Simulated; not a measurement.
# MoS2: the effect of functional

Crystal: MoS2.

```xyz
3
Lattice="1.5855 0.9154 6.1150 -1.5855 0.9154 6.1150 0.0000 -1.8308 6.1150" Properties=species:S:1:pos:R:3 pbc="T T T"
Mo    0.0000    0.0000    0.0000
S     0.0000    0.0000    4.5862
S     0.0000    0.0000   13.7587
```

Measurements of this composition are mostly on another form, of space group No. 194.

Alike in all runs:

```yaml
Program: an electronic-structure code
Task: band structure
Potentials_or_basis: all-electron LAPW, scalar-relativistic
Cutoff: 246 eV
Basis_error_allowed: 0.002 eV/atom
k_mesh: 10 × 10 × 10
Occupations: fermi-dirac, width 0.05 eV
Spin: no spin polarisation
```

One run gave: pressure 7.0 GPa; largest force 0.80 eV/Å. Which functional did it use?
A. LDA
B. r2SCAN
C. PBEsol

B.

| functional | pressure (GPa) | largest force (eV/Å) |
| --- | --- | --- |
| PBEsol | 2.9 | 0.76 |
| LDA | 0.1 | 0.58 |
| r2SCAN | 7.0 | 0.80 |

Caveats: the cell's inner coordinates are idealised or old, which leaves forces on the atoms.

Not every run made on this cell is shown here.

Wall-clock times with 3 atoms in the input: LDA band structure, 11 s; PBEsol band structure, 11 s; r2SCAN band structure, 13 s. They ran on 2 threads of Intel Xeon 6975P-C (Granite Rapids). Each time covers all that its run computed. The hosts were shared with other jobs. The program was a development build.
